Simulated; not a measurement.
# HfC: bands on a fine mesh, and optics, part 2 of 2

Aim: levels on a fine mesh, and what follows from them: optical spectra of independent particles, band edges or the Fermi surface. Runs: cell and atoms relaxed (PAW); reference run (PAW and LAPW).

DFT PBEsol. The steps go on from the part before.

## 3. Reference run, fine mesh, PAW

Input file input.yaml:

```yaml
crystal:
  lattice:
    - [0.0, 2.30362954066, 2.30362954066]
    - [2.30362954066, 0.0, 2.30362954066]
    - [2.30362954066, 2.30362954066, 0.0]
  atoms:
    - { symbol: Hf, position: [0.5, 0.5, 0.5] }
    - { symbol: C, position: [0.0, 0.0, 0.0] }
kpoints:
  mp_grid: { grid: [14, 14, 14] }
scf:
  occupations: { method: fermi_dirac, width: 0.1 }
hamiltonian:
  xc: pbesol
  pseudopotentials: { kind: paw }
output:
  forces: true
  stress: true
  eigenvalues: true
  eigenstates:
    nscf_kmesh: { grid: [20, 20, 20] }
    de_dk: true
    e_range: [-14, 14]
  optics:
    e_range: [0, 25]
    de: 0.2
    sigma: 0.1
    bands: { spectra_wanted_up_to: 25 }
    nscf_kmesh: { grid: [20, 20, 20] }
    drude_damping: 0.2
checkpoint:
  write: ck
  write_wavefunctions: false
```

Launch:

```sh
dft run input.yaml --threads 1 --pin off --max-ram 3072MiB --backend cpu --events-out ev --progress --plain --runs-dir out
```

The program printed:

```text
Engine: dft
Pseudopotentials: kind: paw
Pseudopotential: Hf, paw, valence charge 26, recommended cutoff 420 eV (normal), Hf.paw
Pseudopotential: C, paw, valence charge 4, recommended cutoff 420 eV (normal), C.paw
Functional definition: PBEsol
  exchange = pbesol_x
  correlation = pbesol_c
Crystal: 2 atoms, lattice volume = 24.449 Å³
Basis set: ecut = 420 eV, 531 PW (Γ), exchange–correlation on 48×48×48 points (8 copies of the dense FFT grid, shifted against one another)
Bands: 19, of which v1, the nominal top of the filled ones, is band 15 counted from 1 (14 counted from 0)
Symmetry: 48 space group operations
Space group: Fm-3m (ITA 225), of the structure as read, at distance tolerance 2.9e-5 Å
k-points: 104 of 2744
Non-local potential: Hf, projectors of the file, l = 0: 3, l = 1: 2, l = 2: 2, l = 3: 3
Non-local potential: C, projectors of the file, l = 0: 2, l = 1: 2, l = 2: 1
PAW form: soft (Blöchl's): semilocal exchange-correlation on the pseudo side does not see the compensation charge
PAW frozen core: Hf, regenerated for the run's functional, and the local potential with it (the file was generated under x = pbe(κ = 0.804, μ = 0.2195149727645171), c = pbe(β = 0.06672455060314922))
PAW frozen core: C, regenerated for the run's functional, and the local potential with it (the file was generated under x = pbe(κ = 0.804, μ = 0.2195149727645171), c = pbe(β = 0.06672455060314922))
PAW one-centre angular grid: Hf, 590 points (default); XC on 64 Gauss nodes
PAW one-centre angular grid: C, 110 points (default); XC on 64 Gauss nodes
Initial density: superposition of atomic densities (neutral atoms: chi_scale 0, normalization atom), corrected by the library's trained network
Initial wavefunctions: pseudopotential atomic-orbital guess
Functional: x = pbesol(κ = 0.804, μ = 0.12345679012345678), c = pbesol(β = 0.046)
SCF iter   1: F=—  HF=-15846.717869 eV  |F-HF|=—  |Δ(HF+E_count)|=         —  Δρ=9.48e-3  dr2=2.75e-2  ethr=1.77e-3  ⟨swp⟩=4.8  Hψ=8101  notcnv=0
preconditioner: auto → Kerker (q_TF=auto, 2.823 Å⁻¹)  [metal: Δε(μ)=0.068 eV  Ē_g=18.171 eV  σ=0.100 eV  W_gap=0.16  n_scr=14 (ndim 8)  ℏωp=39.7 eV  f_vac=0.000  D(μ)=0.30/eV (n_scr^D=0)]
SCF iter   2: F=—  HF=-15846.711385 eV  |F-HF|=—  |Δ(HF+E_count)|=   6.48e-3  Δρ=3.04e-3  dr2=2.67e-3  ethr=9.15e-5  ⟨swp⟩=1.1  Hψ=2829  notcnv=0
SCF iter   3: F=—  HF=-15846.710800 eV  |F-HF|=—  |Δ(HF+E_count)|=   5.85e-4  Δρ=6.41e-4  dr2=4.07e-5  ethr=8.90e-6  ⟨swp⟩=2.0  Hψ=3100  notcnv=0
SCF iter   4: F=—  HF=-15846.710779 eV  |F-HF|=—  |Δ(HF+E_count)|=   2.03e-5  Δρ=4.57e-4  dr2=2.57e-5  ethr=1.36e-7  ⟨swp⟩=2.2  Hψ=3642  notcnv=0
SCF iter   5: F=—  HF=-15846.710782 eV  |F-HF|=—  |Δ(HF+E_count)|=   2.30e-6  Δρ=1.30e-4  dr2=3.07e-6  ethr=8.57e-8  ⟨swp⟩=1.1  Hψ=2022  notcnv=0
SCF iter   6: F=—  HF=-15846.710778 eV  |F-HF|=—  |Δ(HF+E_count)|=   3.48e-6  Δρ=2.43e-5  dr2=8.70e-8  ethr=1.02e-8  ⟨swp⟩=2.1  Hψ=3567  notcnv=0
SCF iter   7: F=—  HF=-15846.710778 eV  |F-HF|=—  |Δ(HF+E_count)|=   5.65e-9  Δρ=8.16e-6  dr2=1.31e-8  ethr=2.90e-10  ⟨swp⟩=2.2  Hψ=2807  notcnv=0
SCF iter   8: F=—  HF=-15846.710778 eV  |F-HF|=—  |Δ(HF+E_count)|=   8.01e-9  Δρ=1.59e-6  dr2=3.64e-10  ethr=4.36e-11  ⟨swp⟩=2.4  Hψ=3508  notcnv=0
SCF iter   9: F=—  HF=-15846.710778 eV  |F-HF|=—  |Δ(HF+E_count)|=  1.98e-10  Δρ=3.57e-7  dr2=2.75e-11  ethr=1.21e-12  ⟨swp⟩=2.2  Hψ=3382  notcnv=0
SCF iter  10: F=-15846.710778 eV  HF=-15846.710778 eV  |F-HF|=1.82e-12  |Δ(HF+E_count)|=  9.09e-12  Δρ=6.32e-8  dr2=5.98e-13  ethr=1.00e-12  ⟨swp⟩=6.0  Hψ=9613  notcnv=0
SCF 1 converged in 10 iterations: F = -15846.710778 eV  dr2 = 5.98e-13
NSCF: frozen V_eff on 256 k-points
Optics k sum: 0 of 256 k-points
[...]
NSCF: frozen V_eff on 256 k-points
output.optics: what the bands over the 39 summed would add to eps1, eps2 and the energy-loss function is held between a lower and an upper bound (5 Lanczos steps). eps1, eps2 and their loss function (loss_summed_bands) are given on every row as the summed bands alone make them. Along an axis, on a row where the two bounds hold the loss function to about 1 % of the greater of itself and 0.5 % of |1/eps|, its cell (loss_completed) is given, with the completed eps1 and eps2 that it is formed of (a cell that is left empty reads nan in the table and null in the record). The two bounds hold it so along every axis on all 125 rows up to 25.000 eV. The run works to bound the rows up to 25.000 eV and no higher ones: a peak of the loss function over that energy may be left empty with no warning. To have the run work for it, set output.optics.bands.spectra_wanted_up_to to a higher energy. perfect_screening_sum, loss_f_sum_n_eff and, beside carriers, perfect_screening_limit are those of loss_summed_bands: over the bounded function the two sums would run over rows that are not all bounded, and lack what the bands left out lay past the top of the energy grid. Bounded is said of the bands left out alone, which are those that the basis at basis.ecutwfc holds: it says nothing of that cutoff, of the k-point mesh, of what the sum inside its cells errs by (eps2_relative_error), of the factors of all_electron_strengths, nor of how far the SCF is converged. The bands left out are taken at the k-points, and what their mean over the points' cells stands off that by is in neither bound: the run's estimate of it, which the test of a row counts in, is 0.01 % of |eps| at the most among the values given; where the mean stood off by over 0.5 % the points' spread read 0.1 to 3 times that
SCF converged after 10 iterations
Free energy (F): -15846.710778 eV
Harris-Foulkes:  -15846.710778 eV  (|F-HF|=1.82e-12)
Internal energy: -15846.701032 eV  (E = F + TS)
E sigma→0 (E₀):  -15846.705905 eV
Entropy (-TS):   -0.009746 eV (-4.873 meV/atom)
Fermi energy:    20.576166 eV
--- Per-component energies (eV) ---
  E_band       = 128.629620
  E_kinetic    = 513.091634
  E_local      = -4918.040954  (includes V_loc(G=0)·N_el)
  E_nonlocal   = -1211.015368
  E_hartree    = 2329.861570
  E_xc         = -346.801501
  E_vxc        = -327.216573  (∫ρ·V_xc dr)
  E_paw        = -6902.799915  (= ΣΔE_a)
  E_vpaw       = 1412.087678  (= ΣTr[D̂ρ^β])
  E_aug_tail   = 0.000005  (compensation charges beyond the density's cutoff)
  E_ewald      = -5312.268695
  E_core_change = 1.272192  (= ΣΔE_core)
  E_smearing   = -0.009746  (= −TS)
  E_closure    = 0.000000  (closes the sum)
  Σ components = -15846.710778   (vs F -15846.710778, Δ=0.00e0)
--- Forces (eV/Å), atoms counted from 1 ---
  atom   1  Hf     0.00000000    -0.00000000    -0.00000000
  atom   2  C     -0.00000000     0.00000000     0.00000000
  max |Σ_I F_I| component: 6.47e-29 eV/Å
--- Stress (GPa, compression-positive) ---
       -0.038589       0.000000       0.000000
       -0.000000      -0.038589       0.000000
        0.000000       0.000000      -0.038589
  P = ⅓ Tr σ = -0.0386 GPa (-0.386 kbar)
--- Band table (eV; the first three rows and the last of 104) ---
  k-point 0: bands = ["-40.3710", "-8.8237", "-8.8237", "-8.8237", "8.1384", "9.6610", "9.6666", "9.6666", "9.6666", "9.7587", "9.7587", "9.7587", "21.6767", "21.6767", "21.6767", "21.9041", "21.9041", "21.9041", "23.9985"]
  k-point 1: bands = ["-40.3687", "-8.8641", "-8.8275", "-8.8275", "8.2703", "9.6631", "9.6689", "9.6699", "9.6699", "9.7556", "9.7556", "9.7589", "20.7095", "20.9964", "20.9964", "22.1933", "22.1933", "22.5547", "24.6633"]
  k-point 2: bands = ["-40.3623", "-8.9755", "-8.8381", "-8.8381", "8.6453", "9.6686", "9.6793", "9.6793", "9.6822", "9.7470", "9.7470", "9.7592", "19.4568", "20.0353", "20.0353", "22.6208", "22.6208", "23.0245", "25.9971"]
  k-point 103: bands = ["-40.3087", "-9.3337", "-9.2436", "-9.0971", "9.6366", "9.6944", "9.7009", "9.7011", "9.7262", "9.7297", "9.7297", "10.9223", "17.6511", "17.8151", "17.8601", "23.5723", "25.0395", "27.5040", "27.7854"]
--- Fermi surface from the table of eigenstates, both spin states counted (twice the sheets' area in a run without spin) ---
  How far the three rows differ hints at the mesh's error and does not bound it.
  reading                E - E_F (eV)   area (Å⁻²)  resistivity times mean free path along x, y, z (Ω·m²), under one mean free path over the surface
  by tetrahedra                0.0350       10.995  2.7804e-15  2.7804e-15  2.7804e-15
  by the states' slopes        0.0020       11.225  2.7236e-15  2.7236e-15  2.7236e-15
  on every second point        0.0943        7.715  3.9628e-15  3.9628e-15  3.9628e-15
```

It took 1.9 min on 1 thread of Arm Neoverse V1, shared host; peak memory 1.2 GiB.

Dielectric function (mesh 20×20×20, lines of 0.1 eV; smoothed further over energy, so single values depart from the program's file; independent particles, no excitons); n, R and the loss function are for light polarised along x:

```csv
E (eV),Re εxx,Im εxx,n,R,loss
1.0,-0.61,28.15,3.71,0.594,0.036
2.0,3.70,15.82,3.16,0.464,0.060
3.0,2.98,11.25,2.70,0.401,0.083
4.0,3.47,9.42,2.60,0.360,0.093
5.0,3.03,9.07,2.51,0.356,0.099
6.0,1.37,7.98,2.18,0.353,0.122
7.0,1.64,7.58,2.17,0.338,0.126
8.0,-0.41,5.89,1.66,0.351,0.169
9.0,-0.29,7.29,1.87,0.378,0.137
10.0,-0.47,5.37,1.57,0.342,0.185
11.0,-0.77,4.63,1.40,0.340,0.210
12.0,-3.17,4.29,1.04,0.505,0.151
13.0,-2.21,1.96,0.61,0.529,0.224
14.0,-1.12,1.57,0.64,0.393,0.423
15.0,-0.75,1.27,0.60,0.346,0.584
16.0,-0.10,1.28,0.77,0.194,0.777
17.0,-0.35,1.39,0.74,0.245,0.677
18.0,-0.76,1.12,0.54,0.368,0.611
19.0,-0.40,0.78,0.49,0.316,1.014
20.0,-0.21,0.66,0.49,0.267,1.377
21.0,0.03,0.57,0.55,0.179,1.752
22.0,0.41,0.42,0.70,0.059,1.229
23.0,0.30,0.79,0.76,0.099,1.104
24.0,0.26,0.47,0.63,0.097,1.614
25.0,0.51,0.40,0.76,0.040,0.956
```

Sheets of the Fermi surface:

```csv
spin,band,filled share of the zone,states (1/eV/cell),mean speed (10⁶ m/s),area (1/Å²)
both,13,0.997,0.011,1.23,0.45
both,14,0.993,0.034,0.81,0.93
both,15,0.992,0.051,0.61,1.04
both,16,0.018,0.209,0.43,3.00
```

## 4. Reference run, fine mesh, LAPW

Changes to input.yaml since step 3:

```diff
@@ -14,3 +14,3 @@
   xc: pbesol
-  pseudopotentials: { kind: paw }
+  pseudopotentials: { kind: all_electron, lapw: { basis_error: 0.001 } }
 output:
```

Launch:

```sh
dft run input.yaml --threads 1 --pin off --max-ram 3072MiB --backend cpu --events-out ev --progress --plain --runs-dir out
```

The program printed:

```text
LAPW: plane waves up to 9.002 Å⁻¹, error target 1.0e-3 eV per atom; small_component_spin mean_spin; C in spheres of 0.946 Å, 6 of its electrons in bands, Dirac shells []; Hf in spheres of 1.358 Å, 42 of its electrons in bands, Dirac shells [] (how accurate: hamiltonian.pseudopotentials.lapw.basis_error, Limitations)
[... 1 set-up line as earlier in the session ...]
Pseudopotentials: kind: all_electron
Pseudopotential: Hf, LAPW, valence charge 42, lapw/all_electron/scalar/gaussian/Hf, Koelling and Harmon's equation, gaussian nucleus
Pseudopotential: C, LAPW, valence charge 6, lapw/all_electron/scalar/gaussian/C, Koelling and Harmon's equation, gaussian nucleus
[... 3 set-up lines as earlier in the session ...]
Crystal: 2 atoms, lattice volume = 24.449 Å³
Basis set: ecut = 308.72096027810073 eV, 307 PW (Γ), exchange–correlation at level 2
Bands: 29, of which v1, the nominal top of the filled ones, is band 24 counted from 1 (23 counted from 0)
[... 2 set-up lines as earlier in the session ...]
k-points: 104 of 2744
Non-local potential: Hf, projectors of the file, none
Non-local potential: C, projectors of the file, none
Initial density: superposition of atomic densities (chi_scale 0.1, normalization cell, long waves kept (reshape's long-wave potential 0.00 eV rms))
Initial wavefunctions: plane waves of lowest kinetic energy (no species holds an atomic orbital)
[... 1 set-up line as earlier in the session ...]
iter 1 solved again at ethr=1.14e-2 eV; its pass at ethr=1.00e-1 eV (dr2=5.46e0 eV) is discarded
SCF iter   1: F=—  HF=-411163.418325 eV  |F-HF|=—  |Δ(HF+E_count)|=         —  Δρ=1.27e-1  dr2=5.46e0  ethr=1.14e-2  ⟨swp⟩=2.0  Hψ=18032  notcnv=0
preconditioner: auto → Kerker (q_TF=auto, 3.053 Å⁻¹)  [metal: Δε(μ)=0.096 eV  Ē_g=18.151 eV  σ=0.100 eV  W_gap=0.23  n_scr=14 (ndim 8)  ℏωp=39.7 eV  f_vac=0.000  D(μ)=0.11/eV (n_scr^D=0)]
iter 2 solved again at ethr=5.64e-4 eV; its pass at ethr=1.14e-2 eV (dr2=2.71e-1 eV) is discarded
SCF iter   2: F=—  HF=-411161.615321 eV  |F-HF|=—  |Δ(HF+E_count)|=    1.80e0  Δρ=3.00e-2  dr2=2.70e-1  ethr=5.64e-4  ⟨swp⟩=2.0  Hψ=15174  notcnv=0
SCF iter   3: F=—  HF=-411161.590041 eV  |F-HF|=—  |Δ(HF+E_count)|=         —  Δρ=2.76e-2  dr2=2.65e-1  ethr=5.63e-4  ⟨swp⟩=2.0  Hψ=9035  notcnv=0
the basis was enlarged: its passes take 268.4 KiB over the memory plan, 1 of 1 planned eigensolver slots
SCF iter   4: F=—  HF=-411161.582443 eV  |F-HF|=—  |Δ(HF+E_count)|=   7.60e-3  Δρ=1.63e-2  dr2=9.45e-2  ethr=5.53e-4  ⟨swp⟩=2.0  Hψ=8102  notcnv=0
SCF iter   5: F=—  HF=-411161.544033 eV  |F-HF|=—  |Δ(HF+E_count)|=   3.84e-2  Δρ=3.71e-3  dr2=4.25e-3  ethr=1.97e-4  ⟨swp⟩=2.6  Hψ=9121  notcnv=0
SCF iter   6: F=—  HF=-411161.543265 eV  |F-HF|=—  |Δ(HF+E_count)|=   7.68e-4  Δρ=1.18e-3  dr2=4.70e-4  ethr=8.85e-6  ⟨swp⟩=2.0  Hψ=8983  notcnv=0
SCF iter   7: F=—  HF=-411161.543237 eV  |F-HF|=—  |Δ(HF+E_count)|=   2.78e-5  Δρ=4.53e-4  dr2=6.68e-5  ethr=9.79e-7  ⟨swp⟩=2.0  Hψ=8983  notcnv=0
SCF iter   8: F=—  HF=-411161.543235 eV  |F-HF|=—  |Δ(HF+E_count)|=   1.84e-6  Δρ=1.13e-4  dr2=3.44e-6  ethr=1.39e-7  ⟨swp⟩=2.0  Hψ=8983  notcnv=0
SCF iter   9: F=—  HF=-411161.543234 eV  |F-HF|=—  |Δ(HF+E_count)|=   1.11e-6  Δρ=4.17e-5  dr2=4.97e-7  ethr=7.16e-9  ⟨swp⟩=2.6  Hψ=9176  notcnv=0
SCF iter  10: F=—  HF=-411161.543234 eV  |F-HF|=—  |Δ(HF+E_count)|=   1.17e-7  Δρ=1.09e-5  dr2=3.10e-8  ethr=1.04e-9  ⟨swp⟩=2.6  Hψ=9167  notcnv=0
SCF iter  11: F=—  HF=-411161.543234 eV  |F-HF|=—  |Δ(HF+E_count)|=   8.85e-9  Δρ=2.76e-6  dr2=2.09e-9  ethr=6.46e-11  ⟨swp⟩=2.7  Hψ=9192  notcnv=0
SCF iter  12: F=—  HF=-411161.543234 eV  |F-HF|=—  |Δ(HF+E_count)|=  2.91e-10  Δρ=7.09e-7  dr2=1.33e-10  ethr=7.02e-12 (applied; sched 4.36e-12)  ⟨swp⟩=2.6  Hψ=9140  notcnv=0
SCF iter  13: F=—  HF=-411161.543234 eV  |F-HF|=—  |Δ(HF+E_count)|=  1.16e-10  Δρ=3.26e-7  dr2=3.09e-11  ethr=6.94e-12 (applied; sched 1.00e-12)  ⟨swp⟩=2.0  Hψ=8983  notcnv=0
SCF iter  14: F=-411161.543234 eV  HF=-411161.543234 eV  |F-HF|=2.33e-10  |Δ(HF+E_count)|=  1.75e-10  Δρ=7.76e-8  dr2=1.13e-12  ethr=6.94e-12 (applied; sched 1.00e-12)  ⟨swp⟩=2.0  Hψ=8983  notcnv=0
SCF 1 converged in 14 iterations: F = -411161.543234 eV  dr2 = 1.13e-12
the search or the solves at the SCF's close seem to have found levels that the self-consistency loop had missed (the run counts 1). By its estimate they hold under 1e-12 electrons; where the run keeps them, the occupations were computed again with them
NSCF: frozen V_eff on 256 k-points
the basis was enlarged: its passes take 21.4 MiB over the memory plan, 1 of 1 planned eigensolver slots
NSCF: frozen V_eff on 256 k-points
SCF converged after 14 iterations
Free energy (F): -411161.543234 eV
Harris-Foulkes:  -411161.543234 eV  (|F-HF|=2.33e-10)
Internal energy: -411161.533483 eV  (E = F + TS)
E sigma→0 (E₀):  -411161.538359 eV
Entropy (-TS):   -0.009751 eV (-4.875 meV/atom)
Fermi energy:    20.943441 eV
--- Per-component energies (eV) ---
  E_band       = -4243.901683
  E_kinetic    = 457332.595996
  E_xc         = -8434.840743
  E_electrostatic = -860059.288736  (all electrons and nuclei)
  E_smearing   = -0.009751  (= −TS)
  E_closure    = 0.000000  (closes the sum)
  E_atoms      = -411142.005238  (free atoms, spherical and without spin; not in F)
  Σ components = -411161.543234   (vs F -411161.543234, Δ=0.00e0)
  Basis errors (estimates in eV, not in F): energy 3.6e-4 per atom: plane waves 3.2e-4 (1.8e-4 summed), levels above the bands 5.6e-34, relativity 2.7e-8, radial functions 3.8e-5, core shells 1.4e-7; eigenvalues (radial functions only) 4.3e-6; not estimated: angular momenta, meshes, grids; target (lapw.basis_error) 1.0e-3; muffin-tin radii C 0.946 Å, Hf 1.358 Å
--- Forces (eV/Å), atoms counted from 1 ---
  atom   1  Hf    -0.00000000    -0.00000000    -0.00000000
  atom   2  C     -0.00000000     0.00000000     0.00000000
  max |Σ_I F_I| component: 8.55e-31 eV/Å
--- Stress (GPa, compression-positive) ---
        0.007580       0.000000       0.000000
        0.000000       0.007580       0.000000
        0.000000       0.000000       0.007580
  P = ⅓ Tr σ = 0.0076 GPa (0.076 kbar)
--- Band table (eV; the first three rows and the last of 104) ---
  k-point 0: bands = ["-351.1349", "-351.1349", "-351.1349", "-242.2370", "-179.2235", "-179.2235", "-179.2235", "-179.2064", "-179.2064", "-40.0051", "-8.4560", "-8.4560", "-8.4560", "8.5037", "10.0223", "10.0277", "10.0277", "10.0277", "10.1198", "10.1198", "10.1198", "22.0476", "22.0476", "22.0476", "22.2687", "22.2687", "22.2687", "24.3622", "24.3622"]
  k-point 1: bands = ["-351.1349", "-351.1349", "-351.1349", "-242.2370", "-179.2235", "-179.2235", "-179.2235", "-179.2064", "-179.2064", "-40.0028", "-8.4964", "-8.4598", "-8.4598", "8.6355", "10.0244", "10.0300", "10.0310", "10.0310", "10.1167", "10.1167", "10.1200", "21.0771", "21.3646", "21.3646", "22.5588", "22.5588", "22.9218", "25.0275", "25.0275"]
  k-point 2: bands = ["-351.1349", "-351.1349", "-351.1349", "-242.2370", "-179.2235", "-179.2235", "-179.2235", "-179.2064", "-179.2064", "-39.9964", "-8.6078", "-8.4705", "-8.4705", "9.0105", "10.0299", "10.0405", "10.0405", "10.0434", "10.1081", "10.1081", "10.1203", "19.8242", "20.4029", "20.4029", "22.9865", "22.9865", "23.3919", "26.3618", "26.3618"]
  k-point 103: bands = ["-351.1349", "-351.1349", "-351.1349", "-242.2370", "-179.2235", "-179.2235", "-179.2235", "-179.2064", "-179.2064", "-39.9428", "-8.9662", "-8.8761", "-8.7297", "9.9979", "10.0556", "10.0620", "10.0622", "10.0874", "10.0908", "10.0908", "11.2871", "18.0179", "18.1804", "18.2254", "23.9392", "25.4064", "27.8716", "28.1494", "29.5642"]
--- Fermi surface from the table of eigenstates, both spin states counted (twice the sheets' area in a run without spin) ---
  How far the three rows differ hints at the mesh's error and does not bound it.
  reading                E - E_F (eV)   area (Å⁻²)  resistivity times mean free path along x, y, z (Ω·m²), under one mean free path over the surface
  by tetrahedra                0.0350       11.004  2.7783e-15  2.7783e-15  2.7783e-15
  by the states' slopes        0.0021       11.231  2.7222e-15  2.7222e-15  2.7222e-15
  on every second point        0.0944        7.723  3.9586e-15  3.9586e-15  3.9586e-15
```

Run time: 4.4 min. Hardware: 1 thread of Arm Neoverse V1, shared host; peak memory 0.55 GiB.

Dielectric function (mesh 20×20×20, lines of 0.1 eV; the Drude term is formed anew from the plasma energy of the Fermi-surface sheets, so it departs from the program's file; smoothed further over energy, so single values depart from the program's file; independent particles, no excitons); n, R and the loss function are for light polarised along x:

```csv
E (eV),Re εxx,Im εxx,n,R,loss
1.0,2.54,28.44,3.94,0.579,0.035
2.0,4.02,15.24,3.14,0.454,0.061
3.0,2.75,11.48,2.70,0.407,0.082
4.0,3.01,9.38,2.54,0.363,0.097
5.0,2.55,9.07,2.45,0.361,0.102
6.0,1.16,8.35,2.19,0.366,0.118
7.0,1.28,7.93,2.16,0.354,0.123
8.0,-0.34,6.56,1.76,0.364,0.152
9.0,-0.16,6.76,1.82,0.362,0.148
10.0,-0.83,5.38,1.52,0.359,0.181
11.0,-0.78,4.85,1.44,0.346,0.201
12.0,-3.05,4.37,1.07,0.496,0.154
13.0,-2.24,1.95,0.61,0.533,0.221
14.0,-1.27,1.66,0.64,0.413,0.381
15.0,-0.82,1.31,0.60,0.357,0.549
16.0,-0.18,1.33,0.76,0.212,0.738
17.0,-0.34,1.63,0.82,0.241,0.587
18.0,-0.75,1.24,0.59,0.350,0.588
19.0,-0.44,0.81,0.49,0.323,0.950
20.0,-0.23,0.66,0.48,0.275,1.341
21.0,-0.01,0.52,0.51,0.202,1.912
22.0,0.34,0.46,0.67,0.077,1.415
23.0,0.30,0.69,0.73,0.093,1.210
24.0,0.26,0.49,0.63,0.099,1.611
25.0,0.43,0.37,0.71,0.052,1.156
```

Sheets of the Fermi surface:

```csv
spin,band,filled share of the zone,states (1/eV/cell),mean speed (10⁶ m/s),area (1/Å²)
both,22,0.997,0.011,1.23,0.45
both,23,0.993,0.034,0.81,0.93
both,24,0.992,0.051,0.61,1.04
both,25,0.018,0.209,0.43,3.00
```

## 5. All runs together

| run | mesh | states at the Fermi level (1/eV/atom) | plasma energy x, y, z (eV) | mean speed (10⁶ m/s) |
| --- | --- | --- | --- | --- |
| reference run, PAW | 20×20×20 | 0.15 | 3.48, 3.48, 3.48 | 0.53 |
| reference run, LAPW | 20×20×20 | 0.15 | 3.48, 3.48, 3.48 | 0.53 |

## 6. Results

What follows sums up all 2 parts.

```
                         quantity    value
                              gap     none
peak of the loss function along x  21.4 eV
```

In words: There is no gap, but the mesh doesn't resolve the Fermi surface: the program's readings of its area differ widely, so the numbers above are rough and none is quoted. The spectra hold no excitons and no local fields. Cautions: frozen-core PAW files fitted under PBE, their cores solved anew for the functional of the run; no spin-orbit coupling on heavy atoms; these sums move with the mesh, by several per cent and more for small sheets; Fermi surface not resolved by the mesh.
